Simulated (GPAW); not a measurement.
# VIr (P4/mmm) in GPAW: single point with PBE

Aim: the single point of VIr with PBE.

Everything below comes from runs of GPAW 26.7.0. Logs are shortened: lines on timing, memory, paths and dates and some standing lists are left out, and cuts for length are marked. The log counts tension as positive stress, the text compression.

### Step 1. The undisturbed crystal

Symmetry: P4/mmm, No. 123, tetragonal system. The conventional cell has a = 2.770 Å, b = 2.770 Å, c = 3.651 Å, α = 90.00°, β = 90.00°, γ = 90.00°. Ir (site symmetry 4/mmm) is surrounded by 8 V at 2.68 Å and 4 Ir at 2.77 Å. V (site symmetry 4/mmm) has 8 Ir at 2.68 Å and 4 V at 2.77 Å as nearest neighbours.

### Step 2. Single point, PBE, collinear spin, ferromagnetic start (atoms moved at random, drawn with an rms of 0.05 Å)

The input, run.py:

```python
from ase.dft.bandgap import bandgap
from ase.io import read, write
from ase.units import GPa
from gpaw import GPAW, PW

atoms = read('VIr.xyz')
atoms.set_initial_magnetic_moments([0.6, 2.0])

calc = GPAW(mode=PW(600),
            xc='PBE',
            kpts={'size': (10, 10, 7), 'gamma': True},
            occupations={'name': 'fermi-dirac', 'width': 0.05},
            nbands=27,
            convergence={'density': 1e-05, 'energy': 1e-05},
            maxiter=150,
            txt='gpaw.txt')
atoms.calc = calc
energy = atoms.get_potential_energy()
forces = atoms.get_forces()
stress = atoms.get_stress()
calc.write('gs.gpw')
write('result.traj', atoms)
print(f'Energy: {energy:.6f} eV')
print('Forces (eV/A):')
print(forces.round(4))
print('Stress (GPa):', (stress / GPa).round(3))
print('Moments:', calc.get_magnetic_moments().round(3))
print('Fermi level:', round(calc.get_fermi_level(), 4), 'eV')
print(f'Gap: {bandgap(calc)[0]:.4f} eV, direct: {bandgap(calc, direct=True)[0]:.4f} eV')
```

The input, VIr.xyz:

```xyz
2
Lattice="2.7697372619 0.0000000000 0.0000000000 0.0000000000 2.7697372619 0.0000000000 0.0000000000 0.0000000000 3.6510000000" Properties=species:S:1:pos:R:3 pbc="T T T"
Ir    -0.0484122376      0.0099433568     -0.0033479670
V      1.4102754309      1.3786117945      1.7705707050
```

Potentials or basis: GPAW PAW data sets (gpaw-data 1.2.1), pw.

Launch:

```sh
> OMP_NUM_THREADS=1 python run.py
```

gpaw.txt:

```text
__  _  _
 | _ |_)|_||  |
 |__||  | ||/\| - 26.7.0

Input parameters:
  mode=PW(ecut=600.0),
  convergence={'density': 1e-05, 'energy': 1e-05},
  kpts=MonkhorstPack(size=(10, 10, 7), gamma=True),
  maxiter=150,
  nbands=27,
  occupations=Occupations(name='fermi-dirac', width=0.05),
  xc=XC(name='PBE')

Diagonalizing LCAO Hamiltonian
Converting LCAO to pw mode
   .------.
  /|      |
 * |    Ir|
 | |  V   |
 | .------.
 |/      /
 *------*

Atoms  # Å, Bohr magnetons
|   | symbol |         x |        y |         z |    initial magnetic moments |
|---|--------|-----------|----------|-----------|-----------------------------|
| 0 |     Ir | -0.048412 | 0.009943 | -0.003348 | ( 0.0000,  0.0000,  0.6000) |
| 1 |      V |  1.410275 | 1.378612 |  1.770571 | ( 0.0000,  0.0000,  2.0000) |

Unit cell  # Å
| periodic |        x |        y |        z |  lengths |    angles |
|----------|----------|----------|----------|----------|-----------|
|      yes | 2.769737 | 0.000000 | 0.000000 | 2.769737 | 90.000000 |
|      yes | 0.000000 | 2.769737 | 0.000000 | 2.769737 | 90.000000 |
|      yes | 0.000000 | 0.000000 | 3.651000 | 3.651000 | 90.000000 |

Number of symmetries: 1
Symmetry operations  # r_c * U_cc + t_c -> r_c
|   | kind |            matrix            |
|---|------|------------------------------|
| 0 |  E   |  1, 0, 0,  0, 1, 0,  0, 0, 1 |

BZ-sampling:
  Number of BZ points: 700
  Number of IBZ points: 352

  Monkhorst-Pack size: [10, 10, 7]
  Monkhorst-Pack shift: [0.05, 0.05, 0.0]

K-points  # in reciprocal-cell coordinates
|     |                                coordinates |     weight |
|-----|--------------------------------------------|------------|
|   0 | (  0.00000000,   0.00000000,   0.00000000) | 0.00142857 |
|   1 | (  0.00000000,   0.00000000,   0.14285714) | 0.00285714 |
|   2 | (  0.00000000,   0.00000000,   0.28571429) | 0.00285714 |
|   3 | (  0.00000000,   0.00000000,   0.42857143) | 0.00285714 |
|   4 | (  0.00000000,   0.10000000,  -0.42857143) | 0.00285714 |
|   5 | (  0.00000000,   0.10000000,  -0.28571429) | 0.00285714 |
|   6 | (  0.00000000,   0.10000000,  -0.14285714) | 0.00285714 |
|   7 | (  0.00000000,   0.10000000,   0.00000000) | 0.00285714 |
|   8 | (  0.00000000,   0.10000000,   0.14285714) | 0.00285714 |
|   9 | (  0.00000000,   0.10000000,   0.28571429) | 0.00285714 |
| ... |                                            |            |
| 351 | (  0.50000000,   0.50000000,   0.42857143) | 0.00285714 |

Plane wave coefficients: 951
Cutoff: 600.0 eV

Spin-components: 2 (collinear spins)
Bands:           27
Projectors:      12
Spin-degeneracy: 1
Datatype:        complex128

Parallelization:
  kpt:    1
  domain: 1
  band:   1

Density:
  Valence electrons: 28.0
  Components: 2
  Grid points: [16 16 21]
  Charge: 0.0  # |e|

Potential:
  Grid points: [16 16 21]

species:
  Ir:
    name:    Iridium
    Z:       77.0
    valence: 15
    core:    62
    charge:  0.0  # [|e|]
    compensation charges:
      type: gauss
      rc: 0.40  # [Å]
      lmax: 2
    cutoffs:
      filter: 2.40  # [Å]
      core: 2.36  # [Å]
    projectors
    | kind |    occ | energy [eV] | rcut [Å] |
    |------|--------|-------------|----------|
    |   6s |  2.000 |      -6.307 |    1.296 |
    |   5p |  6.000 |     -54.741 |    1.328 |
    |   6p |  0.000 |      -1.224 |    1.328 |
    |   5d |  7.000 |      -7.169 |    1.286 |
    |    s |        |      20.905 |    1.296 |
    |    d |        |      20.043 |    1.286 |

    Using partial waves for Ir as LCAO basis

  V:
    name:    Vanadium
    Z:       23.0
    valence: 13
    core:    10
    charge:  0.0  # [|e|]
    compensation charges:
      type: gauss
      rc: 0.37  # [Å]
      lmax: 2
    cutoffs:
      filter: 2.14  # [Å]
      core: 0.96  # [Å]
    projectors
    | kind |    occ | energy [eV] | rcut [Å] |
    |------|--------|-------------|----------|
    |   3s |  2.000 |     -70.222 |    1.254 |
    |   4s |  2.000 |      -4.702 |    1.254 |
    |   3p |  6.000 |     -44.043 |    1.281 |
    |   4p |  0.000 |      -1.444 |    1.281 |
    |   3d |  3.000 |      -5.164 |    1.169 |
    |    d |        |      22.047 |    1.169 |

    Using partial waves for V as LCAO basis

Reference energy: -510305.344898  # eV

eigensolver:
  PPCG
  Converge bands: occupied
  niter=2

density mixing:
  MSR1-Mixer
  Pratt-step length: 0.05
  Maximum mixing coefficient: 0.75
  Old densities: 10
  SVD Regularization: 0.005
  Good broyden scale: 1.0
  Trust region scale: 1.0
  Backstep threshold: 4.0
  History deletion threshold: 6.0
  Fourier metric: weight=20.0, sigma=0.015

occupation numbers:
  Fermi-Dirac:
    width: 0.0500  # eV

poisson solver:
  ecut: 4800.0  # eV

xc functional:
  name: PBE with 2 nearest neighbor stencil

convergence criteria:
- Maximum integral of absolute [dens]ity change: 1e-05 electrons / valence electron
- Maximum [total energy] change in last 3 cyles: 1e-05 eV / valence electron
- Maximum integral of absolute [eigenst]ate change: 4e-08 eV^2 / valence electron
maximum number of iterations: 150

SCF iterations
|iter     | |      energy | eigst |  dens |  magmom |
|---------|-|-------------|-------|-------|---------|
|iter:   1| |  -18.994082 | +0.29 |       |  +2.6045|
|iter:   2| |  -18.900800 | -2.47 | -0.98 |  +2.5287|
|iter:   3| |  -19.085814 | -1.81 | -1.01 |  +1.6878|
|iter:   4| |  -19.103457 | -2.11 | -1.15 |  +1.5584|
|iter:   5| |  -18.790541 | -2.63 | -1.14 |  +1.3581|
|iter:   6| |  -18.815298 | -3.03 | -1.53 |  +0.9293|
|iter:   7| |  -18.833466 | -3.49 | -1.88 |  +0.5097|
|iter:   8| |  -18.850170 | -3.62 | -1.98 |  +0.1622|
|iter:   9| |  -18.861723 | -3.19 | -2.14 |  +0.0766|
|iter:  10| |  -18.862499 | -4.44 | -2.73 |  +0.0473|
|iter:  11| |  -18.862727 | -4.90 | -3.07 |  +0.0086|
|iter:  12| |  -18.862755c| -5.83 | -3.46 |  +0.0067|
|iter:  13| |  -18.862758c| -6.90 | -3.86 |  +0.0051|
|iter:  14| |  -18.862759c| -7.14 | -4.08 |  +0.0012|
|iter:  15| |  -18.862760c| -7.76c| -4.53 |  +0.0003|
|iter:  16| |  -18.862760c| -8.35c| -4.95 |  +0.0001|
|iter:  17| |  -18.862760c| -8.23c| -5.24c|  +0.0000|

Converged in 17 steps
Energy contributions relative to reference atoms: (reference = -510305.344898)

Energy contributions:
  Kinetic:           0.425537
  Coulomb:          -2.335566
  Zero:             -0.037639
  External:          0.000000
  Xc:              -16.905893
  Entropy:          -0.018398
  Spinorbit:         0.000000
  ----------------------------
  Free energy:     -18.871959
  Extrapolated:    -18.862760

dipole moment: (9.625984, -9.996776, 13.235738)  # |e|*Ang

Total magnetic moment: (0.000000, 0.000000, 0.000036)

Local magnetic moments
|        x |        y |        z |
|----------|----------|----------|
| 0.000000 | 0.000000 | 0.000001 |  # Ir   0
| 0.000000 | 0.000000 | 0.000038 |  # V    1

Fermi level: 11.993
Eigenvalues  # (at kpt = [0.000, 0.000, 0.000])
| band index |      eig [eV] | occ [0-1] |      eig [eV] | occ [0-1] |
|------------|---------------|-----------|---------------|-----------|
|          0 |       -52.398 |     1.000 |       -52.398 |     1.000 |
|        ... |               |           |               |           |
|          6 |       -26.023 |     1.000 |       -26.023 |     1.000 |
|          7 |         3.093 |     1.000 |         3.093 |     1.000 |
|          8 |         6.273 |     1.000 |         6.273 |     1.000 |
|          9 |         6.463 |     1.000 |         6.463 |     1.000 |
|         10 |         9.897 |     1.000 |         9.897 |     1.000 |
|         11 |         9.931 |     1.000 |         9.931 |     1.000 |
[... 8 lines left out ...]
|         20 |        24.073 |     0.000 |        24.073 |     0.000 |
|         21 |        25.101 |     0.000 |        25.101 |     0.000 |
|        ... |               |           |               |           |
|         26 |        33.014 |     0.000 |        33.014 |     0.000 |

No gap
No difference between direct/indirect transitions

Forces  # eV/Ang
|        x |        y |        z |
|----------|----------|----------|
|  0.29813 | -0.06738 | -0.41531 |  # Ir   0
| -0.29817 |  0.06732 |  0.41533 |  # V    1

Stress tensor  # eV/Ang^3
|        x |         y |         z |
|----------|-----------|-----------|
| 0.011466 |  0.000101 |  0.004907 |
| 0.000101 |  0.010686 | -0.001089 |
| 0.004907 | -0.001089 | -0.003845 |

# Writing to gs.gpw (mode='')
```

Wall time 8 min (1 thread of Arm Neoverse V1, shared host); peak memory 0.51 GiB.

Results:

| Property | Result |
| --- | --- |
| Free energy | -18.8720 eV |
| Pressure | -1.0 GPa |
| Largest force | 0.516 eV/Å |
| Band gap on the k mesh | none (metal or under the smearing width) |
| Net moment | 0.00 μB per cell |

Forces on the atoms (eV/Å):
```
Ir   0.298 -0.067 -0.415
V   -0.298  0.067  0.415
```

Levels at points of the mesh, in eV from the Fermi level:
Spin up:
```
           k point  band 12  band 13  band 14  band 15  band 16  band 17
(0.00, 0.00, 0.00)    -2.06    -0.52    -0.24     1.15     2.38     2.71
(0.00, 0.50, 0.00)    -1.95    -1.29    -1.01    -0.64     0.62     1.22
(0.50, 0.00, 0.00)    -1.86    -1.18    -1.07    -0.81     0.60     1.25
(0.50, 0.50, 0.00)     1.74     1.81     2.12     2.42     2.61     2.76
```
Spin down:
```csv
k point,band 10,band 11,band 12,band 13,band 14,band 15,band 16,band 17,band 18,band 19
"(0.00, 0.00, 0.00)",-5.53,-2.10,-2.06,-0.52,-0.24,1.15,2.38,2.71,2.76,3.86
"(0.00, 0.50, 0.00)",-3.83,-3.13,-1.95,-1.29,-1.01,-0.64,0.62,1.22,3.14,3.79
"(0.50, 0.00, 0.00)",-3.82,-3.13,-1.86,-1.18,-1.07,-0.81,0.60,1.25,3.08,3.86
"(0.50, 0.50, 0.00)",-4.89,-4.89,1.74,1.81,2.12,2.42,2.61,2.76,2.93,2.94
```

The run has no spin-orbit coupling, so splittings on Ir are missing.
